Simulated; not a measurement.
Runs of the program on BePd. Symmetry: Pm-3m, No. 221, cubic system. The conventional cell has a = 2.813 Å, b = 2.813 Å, c = 2.813 Å, α = 90.00°, β = 90.00°, γ = 90.00°. Pd (site symmetry m-3m) is surrounded by 8 Be at 2.44 Å. Be (site symmetry m-3m) has 8 Pd at 2.44 Å as nearest neighbours.

| level | cutoff (eV) | gap on the mesh (eV) | pressure (GPa) | relaxed volume (Å³/atom) |
| --- | --- | --- | --- | --- |
| BLYP | 420 | none | 0.0 | 11.76 |
| RPBE | 420 | none | 0.0 | (b) |
| PBEsol | 420 | none | 0.0 | 10.95 |
| LDA | 420 | none | 0.0 | 10.66 |
| r2SCAN | 500 | none | 0.0 | (a) |
| revPBE | 420 | none | 0.0 | 11.50 |

Alike in all rows: task relaxation of cell and atoms; potentials or basis built-in PAW; no spin polarisation; cell relaxed; k mesh 9 × 9 × 9; smearing fermi-dirac 0.05 eV.

**Question.** Fill in the values left out.

**Answer.** (a) 11.11; (b) 11.56.

Caveats: the plane-wave basis is chosen anew once the cell has moved, so the energies of steps on either side of that aren't comparable; the PAW data sets come from PBE, with cores solved anew for the run's functional, which leaves a small shift of forces and pressure.

A k mesh can miss the band edges, and the runs leave out spin-orbit coupling on Pd.

A gap of «none» marks a metal or a gap under the smearing width.

Runs at the PBE level aren't shown here.

Wall times with 2 atoms in the input: PBEsol cell relaxation, 2.1 s; LDA cell relaxation, 2.5 s; RPBE cell relaxation, 2.6 s; BLYP cell relaxation, 2.7 s; revPBE cell relaxation, 3.2 s; r2SCAN cell relaxation, 4 s. They ran on 2 threads of Arm Neoverse V1. Each time covers all that its run computed. The hosts were shared, so the times are rough. The program was a development build.
